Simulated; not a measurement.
**ScF3: what symmetry allows forces and stress to be**

```
CELL_PARAMETERS angstrom
4.01245 0.00000 0.00000
0.00000 4.01245 0.00000
0.00000 0.00000 4.01245
ATOMIC_POSITIONS crystal
Sc 0.00000 0.00000 0.00000
F 0.50000 0.00000 0.00000
F 0.00000 0.50000 0.00000
F 0.02243 0.00000 0.50000
```

The calculation used DFT PBEsol, scalar-relativistic, plane waves, PAW.

Settings: cutoff 420 eV, Γ-centred mesh 6×6×6 on the computed 4-atom cell, Gaussian smearing of 0.02 eV; no spin polarisation.

This distorted cell has space group Pmm2, with 4 operations.

Question: Without a calculation: in which directions can each atom feel a force?

Answer: A force must be left unchanged by every operation that keeps its atom in place, so it lies in the space that those operations leave fixed. Atoms that the group maps onto each other feel forces of one size.
```
atom site symmetry operations at the site equivalent to atom allowed force (Cartesian)
 Sc1            mm2                       4                   1   along (1.00, 0.00, 0.00)
  F2            mm2                       4                   2   along (1.00, 0.00, 0.00)
  F3            mm2                       4                   3   along (1.00, 0.00, 0.00)
  F4            mm2                       4                   4   along (1.00, 0.00, 0.00)
```

That leaves 4 independent force components of 12, tied by 1 condition that the forces sum to zero, so 3 remain. A relaxation in this cell that keeps the symmetry moves the atoms in these directions alone.

Question: And the stress tensor?

Answer: It must be invariant under the point group, which leaves 3 independent components: yz, xz, xy vanish.

Question: Do the computed values obey this?

Answer: Yes. Forces (eV/Å):
```
Sc1  0.022  0.000  0.000
F2   0.151  0.000  0.000
F3  -0.034  0.000  0.000
F4  -0.139  0.000  0.000
```

Stress (GPa, compression positive, xx yy zz yz xz xy): 0.56 0.57 0.39 0.00 0.00 0.00. The program imposes the same operations on density, forces and stress, so this confirms the analysis and is no independent test of the calculation.

Time and hardware: the PBEsol single point behind this (4 atoms in its input) took 7.8 s of wall time on one thread (processor not recorded). The program was a development build.
